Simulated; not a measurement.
## Calculated with an electronic-structure code: NaFeO₂, settings compared

Input:

```yaml
crystal:
  lattice:
    - [5.6765518, 0.0, 0.0]
    - [4.84883134, 2.951614, 0.0]
    - [4.84883134, 1.35975249, 2.61975404]
  atoms:
    - { symbol: Na, position: [0.0, 0.0, 0.0] }
    - { symbol: Fe, position: [0.5, 0.5, 0.5] }
    - { symbol: O, position: [0.222, 0.222, 0.222] }
    - { symbol: O, position: [0.778, 0.778, 0.778] }
  symmetry: { tolerance: 0.0003 }
kpoints:
  mp_grid: { grid: [7, 7, 7], shift: [0, 0, 0] }
magnetization:
  spin_polarized: false
scf:
  occupations: { method: fermi_dirac, width: 0.0415 }
hamiltonian:
  pseudopotentials: { kind: paw }
  xc: r2scan
basis:
  ecutwfc: 500
output:
  forces: true
  stress: true
  eigenvalues: true
```

Launch command:

```bash
dft run input.yaml --threads 1 --pin off --max-ram 2560MiB --backend cpu --events-out ev --progress --plain --runs-dir out
```

Origin of the cell: a database entry, scaled a little.

Output of this run (shortened):

```
SCF iter   1: F=—  HF=-7111.762670 eV  Δρ=2.70e-2  dr2=1.94e-1  dr2_τ=1.72e-1
SCF iter   2: F=—  HF=-7111.915826 eV  Δρ=1.69e-2  dr2=5.64e-2  dr2_τ=2.69e-3
SCF iter   3: F=—  HF=-7111.908891 eV  Δρ=1.30e-2  dr2=4.09e-2  dr2_τ=1.02e-3
SCF iter   4: F=—  HF=-7111.903145 eV  Δρ=5.73e-3  dr2=1.22e-2  dr2_τ=3.07e-4
SCF iter   5: F=—  HF=-7111.901710 eV  Δρ=1.94e-3  dr2=1.20e-3  dr2_τ=5.45e-5
SCF iter   6: F=—  HF=-7111.901600 eV  Δρ=4.99e-4  dr2=7.21e-5  dr2_τ=2.28e-6
SCF iter   7: F=—  HF=-7111.901599 eV  Δρ=1.54e-4  dr2=2.66e-6  dr2_τ=1.13e-7
SCF iter   8: F=—  HF=-7111.901601 eV  Δρ=6.42e-5  dr2=9.90e-7  dr2_τ=2.48e-8
SCF iter   9: F=-7111.901600 eV  HF=-7111.901600 eV  Δρ=5.67e-6  dr2=5.75e-9  dr2_τ=5.05e-10
SCF 1 converged in 9 iterations: F = -7111.901600 eV  dr2 = 5.75e-9
SCF converged after 9 iterations
Free energy (F): -7111.901600 eV
Harris-Foulkes:  -7111.901600 eV  (|F-HF|=7.79e-10)
Internal energy: -7111.871902 eV  (E = F + TS)
E sigma→0 (E₀):  -7111.886751 eV
Entropy (-TS):   -0.029698 eV (-7.425 meV/atom)
Fermi energy:    8.930854 eV
--- Per-component energies (eV) ---
  E_band       = -566.184459
  E_kinetic    = 817.118591
  E_local      = -4870.055558  (includes V_loc(G=0)·N_el)
  E_nonlocal   = 432.038444
  E_hartree    = 1948.267018
  E_xc         = -295.563646
  E_vxc        = -432.252723  (∫ρ·V_xc dr)
  E_paw        = -1961.856556  (= ΣΔE_a)
  E_vpaw       = -439.672169  (= ΣTr[D̂ρ^β])
  E_aug_tail   = 0.002201  (compensation charges beyond the density's cutoff)
  E_vtau       = 30.099007  (kinetic-family band-sum trace: ∫τ·v_τ [+ j·A + Jᵃ·Aᵃ] dr)
  E_ewald      = -3181.442774
  E_core_change = -0.379624  (= ΣΔE_core)
  E_smearing   = -0.029698  (= −TS)
  Σ components = -7111.901600   (vs F -7111.901600, Δ=0.00e0)
--- Forces (eV/Å), atoms counted from 1 ---
  atom   1  Na     0.000000    -0.000000     0.000000
  atom   2  Fe    -0.000000     0.000000     0.000000
  atom   3  O      0.827272     0.231991     0.140967
  atom   4  O     -0.827272    -0.231991    -0.140967
  max |Σ_I F_I| component: 1.11e-16 eV/Å
--- Stress (GPa, compression-positive) ---
      -10.500425       1.922947       1.168456
        1.922947     -16.818333       0.327669
        1.168456       0.327669     -17.158479
  P = ⅓ Tr σ = -14.8257 GPa (-148.257 kbar)
```

The same input was run again with these changes:

1. `kpoints.mp_grid.grid` [7, 7, 7] → [9, 9, 9]
2. `scf.lower_state_search` default → full
3. `basis.ecutrho_ratio` default → 6
4. `scf.n_extra_bands` default → 8; `scf.occupations.width` 0.0415 → default; `scf.occupations.method` fermi_dirac → tetrahedron

| run | end | SCF iterations | P (GPa) | max force component (eV/Å) | gap on mesh (eV) | moment (μB) | ΔE(σ→0) (meV/atom) |
| --- | --- | --- | --- | --- | --- | --- | --- |
| base | converged | 9 | -14.83 | 0.827 | – | – | 0 |
| 1 | converged | 9 | -14.82 | 0.817 | – | – | 1.01 |
| 2 | converged | 11 | -14.83 | 0.827 | – | – | 0.00 |
| 3 | converged | 9 | -14.83 | 0.827 | – | – | 0.00 |
| 4 | converged | 11 | -14.88 | 0.825 | – | – | -0.27 |

Energies are compared only where functional, datasets, charge and starting cell are the same.

Caveats of the base run: no spin polarisation, so a magnetic state may lie lower; the k mesh is coarse if the cell is a metal.

Run 4: forces and stress under tetrahedra may miss the slope of the energy.

Time of the base run: 13 s on 1 thread of AMD EPYC 7R43 64-Core Processor (Zen 3), with other jobs on the host, peak memory 0.48 GiB, from the program's own first density.
